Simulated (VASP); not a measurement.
Here is a VASP 6.6.1 calculation.

Contents of INCAR:

```
SYSTEM = TiAs
PREC = Accurate ; ENCUT = 520
EDIFF = 1E-6 ; ISMEAR = 0
SIGMA = 0.1 ; LREAL = .FALSE.
LASPH = .TRUE. ; NELM = 100
ALGO = Fast ; ISIF = 2
LWAVE = .FALSE. ; LCHARG = .FALSE.
GGA = PE ; IVDW = 12
NBANDS = 44
```

Contents of KPOINTS:

```
Automatic mesh
0
G
  12 12 4
  0 0 0
```

POSCAR

```
TiAs
1.0
    3.5915434240     -0.0000000028      0.0000000000
   -1.7957717095      3.1103678454      0.0000000000
    0.0000000000      0.0000000000     11.9512187957
Ti As
4 4
Direct
    0.3333333333      0.6666666667      0.1173435635
    0.6666666667      0.3333333333      0.6173435635
    0.6666666667      0.3333333333      0.8826564365
    0.3333333333      0.6666666667      0.3826564365
    0.0000000000      0.0000000000      0.0000000000
    0.0000000000      0.0000000000      0.5000000000
    0.3333333333      0.6666666667      0.7500000000
    0.6666666667      0.3333333333      0.2500000000
```

Potentials or basis: VASP PAW PBE potentials, release 64 (Ti_sv, As).

Run with:

```bash
$ cat potpaw_PBE.64/Ti_sv/POTCAR potpaw_PBE.64/As/POTCAR > POTCAR
$ mpirun -np 1 vasp_std > vasp.out
```

Task: What does it give for the largest force?

Result: 0.010 eV/Å.

Task: Predict the band gap on the k mesh.

Result: None (metal or under the smearing width).

Forces in eV/Å, atoms in the order of the input:
```
Ti   0.000  0.000  0.010
Ti   0.000  0.000  0.010
Ti   0.000  0.000 -0.010
Ti   0.000  0.000 -0.010
As   0.000  0.000  0.000
As   0.000  0.000  0.000
As   0.000  0.000  0.000
As   0.000  0.000  0.000
```

Run time: the PBE+D3(BJ) single point behind this (8 atoms in its input) took 12 min on one MPI rank of Intel Xeon 6975P-C (Granite Rapids). The host was shared, so the time is rough.
